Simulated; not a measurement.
# ZrO2: a ladder of calculations

Cell of run 1: a computed structure from the Materials Project (it need not be an observed phase), atoms as given.

Space group P2_1/c (No. 14); a = 5.1540, b = 5.2281, c = 5.3297 Å, β = 99.44°.

```
site  Wyckoff  site symmetry       x       y       z
  Zr       4e              1  0.7237  0.9579  0.7904
  O5       4e              1  0.0692  0.1663  0.8438
  O7       4e              1  0.5507  0.2574  0.0214
```

One atom of each set is listed.

Relaxed positions (PBE, cell held):

Zr (0.7234, 0.9573, 0.7904)
O5 (0.0690, 0.1661, 0.8433)
O7 (0.5514, 0.2575, 0.0215)

All runs are DFT with the program (plane waves and PAW, scalar-relativistic unless spin–orbit coupling is named, Γ-centred meshes, Fermi–Dirac smearing where given) in this cell.

Run 1: PBE, gradients read without the response of the cores, atoms as given; 420 eV, 5×5×5 k-points, smearing 0.02 eV.
Run 2: PBE, gradients read without the response of the cores, atoms relaxed; 420 eV, 5×5×5 k-points, smearing 0.02 eV.
Run 3: r2SCAN, gradients read without the response of the cores, at the relaxed atoms; 500 eV, 5×5×5 k-points, smearing 0.02 eV.

| run | Zr V_zz (η) | O5 V_zz (η) | O7 V_zz (η) |
| --- | --- | --- | --- |
| 1 | 5.45 (0.06) | 1.17 (0.64) | 1.14 (0.71) |
| 2 | 5.41 (0.08) | 1.16 (0.69) | 1.13 (0.75) |
| 3 | ? | ? | ? |

V_zz in 10²¹ V/m².

**Question.** Estimate the row of run 3.

**Answer.** Zr: 5.43 (0.07); O5: 1.14 (0.73); O7: 1.17 (0.79). It lies nearest to run 2, from whose tensors on these sites it differs by 0.09 at most (largest principal value of the difference, on O7). Taken one at a time, the functional (r2SCAN with its higher cutoff) moves the tensors on these sites by up to 0.09 (largest principal value of the change, on O7), the positions of the atoms (as given or relaxed) by 0.09 (Zr).

Without spin–orbit coupling (the program notes it for Zr) the gradients can shift by some per cent, and by up to a factor of two, as the program warns.

Timing: 3 timed runs behind this (inputs of 12 atoms) took 13 to 26 s of wall time each, on one thread of Intel Xeon 6975P-C (Granite Rapids). Launch command: `dft run input.yaml --threads 1 --pin off --max-ram 3072MiB --backend cpu --events-out ev --progress --plain --runs-dir out`. The hosts were shared, and the program was a development build.
